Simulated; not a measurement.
Structure: YSF (P4/nmm) from a database of computed structures, at its r2SCAN minimum. The symmetry is P4/nmm (No. 129, tetragonal); a = 3.777 Å, c = 6.820 Å in the conventional setting, 16.22 Å³ an atom. Y is surrounded by 4 F at 2.44 Å and 5 S at 2.81–2.86 Å; S is surrounded by 5 Y at 2.81–2.86 Å; F is surrounded by 4 Y at 2.44 Å.

```cif
data_structure
_symmetry_space_group_name_H-M 'P4/nmm:1'
_symmetry_Int_Tables_number 129
_cell_length_a 3.7771
_cell_length_b 3.7771
_cell_length_c 6.8197
_cell_angle_alpha 90.000
_cell_angle_beta 90.000
_cell_angle_gamma 90.000
_cell_volume 97.29
loop_
_atom_site_label
_atom_site_type_symbol
_atom_site_symmetry_multiplicity
_atom_site_Wyckoff_symbol
_atom_site_fract_x
_atom_site_fract_y
_atom_site_fract_z
_atom_site_occupancy
Y1 Y 2 c 0.00000 0.50000 0.22697 1
S1 S 2 c 0.00000 0.50000 0.64567 1
F1 F 2 a 0.00000 0.00000 0.00000 1
```

5 runs of the program on this cell differ in the functional (and in the settings that go with it). Levels are in eV from each run's valence top; v1 is the last filled band, c1 the first empty one.

Run A, mean stress 0.0 GPa (compression positive):
```
point     v4     v3     v2     v1    c1    c2
    Γ  -1.68  -0.20   0.00   0.00  1.77  3.50
    X  -1.69  -1.69  -1.07  -1.07  4.21  4.21
    M  -1.70  -1.70  -1.24  -1.24  5.32  5.32
    Z  -1.59  -0.92  -0.06  -0.06  2.36  2.73
    R  -1.63  -1.63  -0.84  -0.84  4.54  4.54
    A  -1.52  -1.52  -1.29  -1.29  5.36  5.36
```

Run B, mean stress +7.3 GPa (compression positive):
```
point     v4     v3     v2     v1     c1     c2
    Γ  -2.10  -0.60   0.00   0.00   8.75  10.86
    X  -2.07  -2.07  -1.40  -1.40  11.76  11.76
    M  -2.38  -2.38  -1.70  -1.70  13.13  13.13
    Z  -2.04  -1.29  -0.04  -0.04   9.65   9.68
    R  -2.03  -2.03  -1.20  -1.20  12.10  12.10
    A  -2.24  -2.24  -1.78  -1.78  13.58  13.58
```

Run C, mean stress -6.5 GPa (compression positive):
```
point     v4     v3     v2     v1    c1    c2
    Γ  -1.67  -0.24   0.00   0.00  1.18  2.94
    X  -1.68  -1.68  -1.11  -1.11  3.59  3.59
    M  -1.72  -1.72  -1.25  -1.25  4.62  4.62
    Z  -1.58  -1.05  -0.07  -0.07  1.75  2.18
    R  -1.62  -1.62  -0.85  -0.85  3.91  3.91
    A  -1.52  -1.52  -1.29  -1.29  4.66  4.66
```

Run D, mean stress +1.5 GPa (compression positive):
```
point     v4     v3     v2     v1    c1    c2
    Γ  -1.65  -0.22   0.00   0.00  1.35  3.08
    X  -1.65  -1.65  -1.08  -1.08  3.74  3.74
    M  -1.68  -1.68  -1.23  -1.23  4.79  4.79
    Z  -1.55  -0.99  -0.06  -0.06  1.92  2.33
    R  -1.59  -1.59  -0.82  -0.82  4.05  4.05
    A  -1.48  -1.48  -1.27  -1.27  4.83  4.83
```

Run E, mean stress +0.1 GPa (compression positive):
```
point     v4     v3     v2     v1    c1    c2
    Γ  -1.75  -0.30   0.00   0.00  2.45  4.27
    X  -1.76  -1.76  -1.16  -1.16  4.99  4.99
    M  -1.84  -1.84  -1.34  -1.34  6.11  6.11
    Z  -1.66  -1.07  -0.06  -0.06  3.09  3.44
    R  -1.70  -1.70  -0.91  -0.91  5.31  5.31
    A  -1.65  -1.65  -1.39  -1.39  6.20  6.20
```

**Question.** Match the runs to LDA, PBE, r2SCAN, DDH-PBE0, Hartree-Fock.

**Answer.** A is r2SCAN, B is Hartree-Fock, C is LDA, D is PBE, E is DDH-PBE0. In order of the gap: LDA 1.18, PBE 1.35, r2SCAN 1.77, DDH-PBE0 2.45, Hartree-Fock 8.75 eV.

(Simulation; spin polarisation is off.)

Spin-orbit coupling is left out.

The stress of a hybrid is loosely converged in these runs.

The meshes of the hybrids are coarse, so their gaps aren't converged to the digits shown.

Time and hardware: 8 timed runs behind this (inputs of 6 atoms) took 2.2 to 41 s of wall time each (median 11 s), on 4 threads of Arm Neoverse V2. For example: LDA single point, 2.2 s; PBE band structure, 3 s; r2SCAN single point, 5.6 s; PBE relaxation, 7.3 s; r2SCAN relaxation, 15 s. Launch command: `dft run input.yaml --threads 4 --pin off --max-ram 5529MiB --backend cpu --events-out ev --progress --plain --runs-dir out`. This isn't a like-for-like benchmark. The hosts were shared with other jobs. The program was a development build.
